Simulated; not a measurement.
# Does CdGa2Se4 in I-4 form from CdSe and Ga2Se3?

Plane-wave DFT with scalar-relativistic PAW potentials, cutoff 420 eV, Γ-centred meshes chosen by cell and gap, Gaussian smearing with energies taken to zero width. Every cell was relaxed (cell and atoms) in a run of its own, within the symmetry of its start. Functional: PBE.

The ternary relaxed to I-4, 7 atoms in the computed cell, a = 5.868 Å, c = 10.979 Å; sites (symmetry × multiplicity) Cd -4.. × 2, Ga -4.. × 2 + -4.. × 2, Se 1 × 8.

Total energies hold large constants for each element; a whole number of eV per atom of each element is taken off below, which cancels in a balanced reaction.

| compound | lowest structure computed | structures tried | V (Å³/atom) | gap on mesh (eV) | E (eV per formula unit, common shift removed) |
| --- | --- | --- | --- | --- | --- |
| CdGa2Se4 | I-4 | 1 | 27.00 | 1.34 | -5.1990 |
| CdSe | F-43m | 5 | 29.75 | 0.49 | -1.7968 |
| Ga2Se3 | Cc | 3 | 26.15 | 1.04 | -3.2183 |

Task: Balance the reaction and work out its energy at 0 K.

Result: The balance is CdSe + Ga2Se3 → CdGa2Se4. ΔE = -0.184 eV per formula unit, -26 meV/atom, and the volume changes by -0.7 %. The ternary lies below these binaries, so it can form from them; whether it is stable also hangs on other ternaries and on other oxidation states, which this balance leaves out. Against the elements it is bound by 0.63 eV/atom, 24 times the size of this reaction energy: most of the binding is already in the binaries, and stability is decided by the small rest. A lower form of a binary that wasn't tried would raise the value, and a lower form of the ternary would lower it. This functional puts CdSe lowest in F-43m, which isn't its usual phase at room temperature.

Timing: 6 timed runs behind this (inputs of 2 to 10 atoms) took 9.8 s to 4 min of wall time each (median 21 s), on 1 to 4 threads of Arm Neoverse V1 or Intel Xeon Platinum 8259CL (Skylake/Cascade Lake), where recorded. Launch command of the longest: `dft run input.yaml --threads 2 --pin off --max-ram 5120MiB --backend cpu --events-out ev --progress --plain --runs-dir out`. Some hosts were shared, so the times are rough. The program was a development build.
